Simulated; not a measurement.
**ZnNi under changes of volume**

One of the cells (12.190 Å³/atom); the others are scaled copies at fixed shape and fractional positions:

```xyz
2
Lattice="2.7542 0.0000 0.0000 0.0000 2.7542 0.0000 0.0000 0.0000 3.2140" Properties=species:S:1:pos:R:3 pbc="T T T"
Zn    1.3771    1.3771    1.6070
Ni    0.0000    0.0000    0.0000
```

| Item | Value |
| --- | --- |
| Program | unnamed code |
| Functional | PBE |
| Potentials or basis | built-in PAW |
| Cutoff | 420 eV (not typed: the program's choice for these potentials) |
| k mesh | 10 × 10 × 8 |
| Occupations | fermi-dirac, width 0.05 eV |
| Spin | collinear spin, ferromagnetic start |
| Starting moments | [0.0, 1.0] μB |

```csv
volume (Å³/atom),energy over the lowest point (meV/atom),pressure (GPa)
11.459,15.41,8.8
11.702,5.03,5.0
11.946,0.09,1.6
12.190,0.00,-1.4
12.434,4.18,-4.0
12.678,?,?
12.921,23.60,-8.5
```

Task: What does the run at 12.678 Å³/atom give?

Result: Energy over the lowest point 12.21 meV/atom; pressure -6.4 GPa.

Worked out: A Birch-Murnaghan fit of order 3 (a polynomial in V^(-2/3)) to the other rows has its minimum at 12.07 Å³/atom with B0 = V·E''(V) = 148 GPa and B' = 4.9 at fixed shape and positions, which overstates the stiffness. It gives 12.22 meV/atom at 12.678 Å³/atom, against the run's 12.21, and -dE/dV = -6.4 GPa, against -6.4.

Energies are extrapolated to zero smearing.

Caveats: the starting moments weren't kept.

Timing: 7 timed runs behind this (PBE single point; inputs of 2 atoms) took 6.7 to 9.7 s of wall time each (median 7 s), on one thread of Intel Xeon at 2.3 GHz. Launch command: `dft run input.yaml --threads 1 --pin off --max-ram 3584MiB --backend cpu --events-out ev --progress --plain --runs-dir out`. The hosts were shared, and the program was a development build.
